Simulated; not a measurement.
# Compressing NbIr$_{3}$: a fit and a missing row

NbIr$_{3}$, Pm-3m, a = 3.921 Å. The structure is a COD entry; whether it is the stable form wasn't checked. The program: PBE, PAW, 420 eV, Γ-centred 12×12×12 mesh on 4 atoms, Gaussian smearing 0.10 eV; no spin polarisation. Symmetry fixes shape and atoms, so the cell is only scaled; pressure is positive in compression.

| V (Å³/atom) | P (GPa) |
| --- | --- |
| 13.267 | ? |
| 13.719 | 37.11 |
| 14.171 | 22.54 |
| 14.623 | 10.28 |
| 15.076 | -0.02 |
| 15.528 | -8.67 |
| 15.980 | -15.92 |
| 16.583 | -23.77 |

Task: Take V0 = 15.076 Å³/atom, count pressures from its P0 = -0.02 GPa, fit the third-order Birch–Murnaghan form to the other rows, and predict the missing pressure.

Result: With the Eulerian strain f = ½[(V0/V)^(2/3) − 1] and y = (P − P0)/[3f(1 + 2f)^(5/2)], the form is the line y = B0 + 1.5 B0 (B0′ − 4) f. Rows (f, y): 0.03245, 325.9; 0.02107, 321.9; 0.01027, 317.7; -0.00975, 310.6; -0.01904, 306.7; -0.03077, 301.6. Means f = 0.0007050, y = 314.07; Σ(Δf)² = 0.003004, ΣΔfΔy = 1.144; the slope is their ratio. y = 313.8 + 380.9 f GPa, so B0 = 313.8 GPa and B0′ = 4 + 2 × (380.9)/(3 × 313.8) = 4.81. At V = 13.267, f = 0.04448, y = 330.74 and P = 54.59 GPa. The run gave 54.45 GPa, so the fit is 0.14 GPa too high, a small miss on the scale of the series.

Spin–orbit coupling is left out, which can shift energies with elements as heavy as these.

Cost: 8 runs of about 0.72 core-minutes in all, on AMD EPYC 9R45 (Zen 5) (shared hosts).